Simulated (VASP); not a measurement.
# HfSi2 (Cmcm) in VASP: further runs, part 2 of 3

VASP 6.6.1. Earlier steps stand in the parts before.

**3. Single point, PBE**

The input, INCAR:

```
PREC = Accurate ; ENCUT = 520
EDIFF = 1E-7 ; ISMEAR = 0
SIGMA = 0.014 ; LREAL = False
LASPH = True ; NELM = 100
ALGO = Fast ; ISIF = 2
LWAVE = False ; LCHARG = True
GGA = PE ; LELF = True
LVHAR = True
```

The input, KPOINTS:

```
regular mesh
0
Gamma
  8 8 7
```

The input, POSCAR:

```
HfSi2
1.0
    1.8360000000     -7.2850000000      0.0000000000
    1.8360000000      7.2850000000      0.0000000000
    0.0000000000      0.0000000000      3.6410000000
Hf Si
2 4
Direct
    0.1060000000      0.8940000000      0.2500000000
    0.8940000000      0.1060000000      0.7500000000
    0.7500000000      0.2500000000      0.2500000000
    0.2500000000      0.7500000000      0.7500000000
    0.4410000000      0.5590000000      0.2500000000
    0.5590000000      0.4410000000      0.7500000000
```

Potentials or basis: VASP PAW PBE potentials, release 64 (Hf_pv, Si).

Command:

```sh
> cat potpaw_PBE.64/Hf_pv/POTCAR potpaw_PBE.64/Si/POTCAR > POTCAR
> mpirun -np 1 vasp_std > vasp.out
```

OUTCAR:

```text
PREC = Accurate
   ENCUT = 520
   EDIFF = 1E-7
   ISMEAR = 0
   LREAL = False
   LASPH = True
   NELM = 100
   ISIF = 2
   GGA = PE

 ion  position               nearest neighbor table
   1  0.106  0.894  0.250-   6 2.67   6 2.67   6 2.67   6 2.67   4 2.78   4 2.78   3 2.79   3 2.79
                             5 3.02   5 3.02   2 3.59   2 3.59
   2  0.894  0.106  0.750-   5 2.67   5 2.67   5 2.67   5 2.67   3 2.78   3 2.78   4 2.79   4 2.79
                             6 3.02   6 3.02   1 3.59   1 3.59
   3  0.750  0.250  0.250-   4 2.59   4 2.59   4 2.59   4 2.59   2 2.78   2 2.78   1 2.79   1 2.79

   4  0.250  0.750  0.750-   3 2.59   3 2.59   3 2.59   3 2.59   1 2.78   1 2.78   2 2.79   2 2.79

   5  0.441  0.559  0.250-   6 2.50   6 2.50   2 2.67   2 2.67   2 2.67   2 2.67   1 3.02   1 3.02

   6  0.559  0.441  0.750-   5 2.50   5 2.50   1 2.67   1 2.67   1 2.67   1 2.67   2 3.02   2 3.02

  LATTYP: Found a base centered orthorhombic cell.
 ALAT       =     3.6720000000
 B/A-ratio  =     3.9678649237
 C/A-ratio  =     0.9915577342

  Lattice vectors:

 A1 = (   1.8360000000,  -7.2850000000,   0.0000000000)
 A2 = (   1.8360000000,   7.2850000000,   0.0000000000)
 A3 = (   0.0000000000,   0.0000000000,   3.6410000000)

Analysis of symmetry for initial positions (statically):
=====================================================================
 Subroutine PRICEL returns:
 Original cell was already a primitive cell.

 Routine SETGRP: Setting up the symmetry group for a
 base centered orthorhombic supercell.

 Subroutine GETGRP returns: Found  8 space group operations
 (whereof  4 operations were pure point group operations)
 out of a pool of  8 trial point group operations.

The static configuration has the point symmetry C_2h.
 The point group associated with its full space group is D_2h.

Analysis of symmetry for dynamics (positions and initial velocities):
=====================================================================
 Subroutine PRICEL returns:
[... 141 lines left out ...]
  Thomas-Fermi vector in A             =   2.311264
   LORBIT       =      0    0 simple, 1 ext, 2 COOP (PROOUT), +10 PAW based schemes
   GGA     = PE    functional components
   LHFCALC =     F    Hartree Fock is set to
   AEXX    =    0.0000 exact exchange contribution
   IVDW    =     0    specifies the selected vdW correction
   LEPSILON=     F    determine dielectric tensor
   LRPA    =     F    only Hartree local field effects (RPA)
 non-spin polarized calculation
 RMM-DIIS sequential band-by-band and
 Gauss-broadening in eV      SIGMA  =   0.01
  energy-cutoff  :      520.00
  volume of cell :       97.40
 maximum number of plane-waves:      2644
   NGX = 27   NGY = 27   NGZ = 13

 number of electron      35.9999999 magnetization

 Free energy of the ion-electron system (eV)
  ---------------------------------------------------
  ext. energy  EPLUGINS =         0.00000000
  ---------------------------------------------------
  free energy    TOTEN  =       -44.86822627 eV

  energy without entropy =      -44.86788855  energy(sigma->0) =      -44.86805741

 E-fermi :   8.4074     XC(G=0): -11.4077

 val. band max:        8.4071723977   @ k =  -0.2500   0.2500   0.1429
 cond. band min:       8.4178431827   @ k =   0.1250   0.0000   0.4286
 fundamental gap:      0.0106707850
 Fermi energy:         8.4073777860

 k-point     1 :       0.0000    0.0000    0.0000
  band No.  band energies     occupation
      1     -22.3630      2.00000
      2     -22.2692      2.00000
      3     -22.2546      2.00000
      4     -22.2487      2.00000
      5     -22.2301      2.00000
      6     -22.2026      2.00000
[... 589 lines left out ...]
     21      10.2892      0.00000
     22      10.5184      0.00000

 [... further k-points ...]

------------------------ aborting loop because EDIFF is reached ----------------------------------------

  FORCE on cell =-STRESS in cart. coord.  units (eV):
  Direction    XX          YY          ZZ          XY          YZ          ZX
  --------------------------------------------------------------------------------------
  -------------------------------------------------------------------------------------
  Total        1.3923801     -0.1924852      1.0033024      0.0000000      0.0000000      0.0000000
  in kB       22.9042181     -3.1663221     16.5040120      0.0000000      0.0000000      0.0000000
  external PRESSURE =      12.0806360 kB  Pullay stress =       0.0000000 kB

 VOLUME and BASIS-vectors are now :
 -----------------------------------------------------------------------------
  energy-cutoff  :      520.00
  volume of cell :       97.40
      direct lattice vectors                 reciprocal lattice vectors
     1.836000000 -7.285000000  0.000000000     0.272331155 -0.068634180  0.000000000
     1.836000000  7.285000000  0.000000000     0.272331155  0.068634180  0.000000000
     0.000000000  0.000000000  3.641000000     0.000000000  0.000000000  0.274649821

 POSITION                                       TOTAL-FORCE (eV/Angst)
 -----------------------------------------------------------------------------------
      1.83600      5.74058      0.91025         0.000000      0.154340      0.000000
      1.83600     -5.74058      2.73075         0.000000     -0.154340     -0.000000
      1.83600     -3.64250      0.91025         0.000000      0.052301     -0.000000
      1.83600      3.64250      2.73075         0.000000     -0.052301     -0.000000
      1.83600      0.85963      0.91025         0.000000     -0.658870     -0.000000
      1.83600     -0.85963      2.73075         0.000000      0.658870     -0.000000
 -----------------------------------------------------------------------------------
    total drift:                               -0.000000      0.000000     -0.000000

  FREE ENERGIE OF THE ION-ELECTRON SYSTEM (eV)
  ---------------------------------------------------
  free  energy   TOTEN  =       -44.8682262700 eV

  energy  without entropy=      -44.8678885525  energy(sigma->0) =      -44.86805741
```

OSZICAR:

```text
N       E                     dE             d eps       ncg     rms          rms(c)
DAV:   1     0.122249908899E+03    0.12225E+03   -0.18167E+04  3696   0.149E+03
DAV:   2    -0.374406481715E+02   -0.15969E+03   -0.15639E+03  4466   0.304E+02
DAV:   3    -0.460109917825E+02   -0.85703E+01   -0.84568E+01  4872   0.465E+01
DAV:   4    -0.461510318776E+02   -0.14004E+00   -0.13944E+00  4582   0.696E+00
DAV:   5    -0.461533413836E+02   -0.23095E-02   -0.23069E-02  4678   0.817E-01    0.660E+01
RMM:   6    -0.449350085006E+02    0.12183E+01   -0.29949E+00  4506   0.743E+00    0.428E+01
RMM:   7    -0.451321415764E+02   -0.19713E+00   -0.51774E+00  5325   0.974E+00    0.508E+00
RMM:   8    -0.448736264111E+02    0.25852E+00   -0.18304E+00  4145   0.600E+00    0.168E+00
RMM:   9    -0.448680431456E+02    0.55833E-02   -0.11092E-01  4049   0.189E+00    0.876E-01
RMM:  10    -0.448678991832E+02    0.14396E-03   -0.16097E-02  4731   0.675E-01    0.242E-01
RMM:  11    -0.448681951693E+02   -0.29599E-03   -0.39245E-03  5360   0.273E-01    0.643E-02
RMM:  12    -0.448682216954E+02   -0.26526E-04   -0.65380E-04  4943   0.117E-01    0.395E-02
RMM:  13    -0.448682263281E+02   -0.46326E-05   -0.16637E-04  4906   0.551E-02    0.260E-02
RMM:  14    -0.448682257711E+02    0.55695E-06   -0.39490E-05  4941   0.272E-02    0.524E-03
RMM:  15    -0.448682261998E+02   -0.42869E-06   -0.88490E-06  5312   0.122E-02    0.292E-03
RMM:  16    -0.448682264466E+02   -0.24677E-06   -0.19260E-06  4198   0.530E-03    0.707E-03
RMM:  17    -0.448682262500E+02    0.19660E-06   -0.98416E-07  4130   0.379E-03    0.698E-04
RMM:  18    -0.448682262700E+02   -0.20022E-07   -0.19916E-07  2940   0.176E-03
   1 F= -.44868226E+02 E0= -.44868057E+02  d E =-.337717E-03
```

Run time: 4.5 min. Hardware: 1 thread of Intel Xeon 6975P-C (Granite Rapids), shared host; peak memory 0.38 GiB.

What came out:

```
Free energy            : -44.8682 eV
Pressure               : 1.2 GPa
Largest force          : 0.659 eV/Å
Band gap on the k mesh : none (metal or under the smearing width)
```

Forces in eV/Å, atoms in the order of the input:
```
Hf   0.000  0.154  0.000
Hf   0.000 -0.154  0.000
Si   0.000  0.052  0.000
Si   0.000 -0.052  0.000
Si   0.000 -0.659  0.000
Si   0.000  0.659  0.000
```

Stress tensor (GPa, compression positive):
```
 2.29  0.00  0.00
 0.00 -0.32  0.00
 0.00  0.00  1.65
```

The run has no spin-orbit coupling, so splittings on Hf are missing.

[end of part 2 of 3]
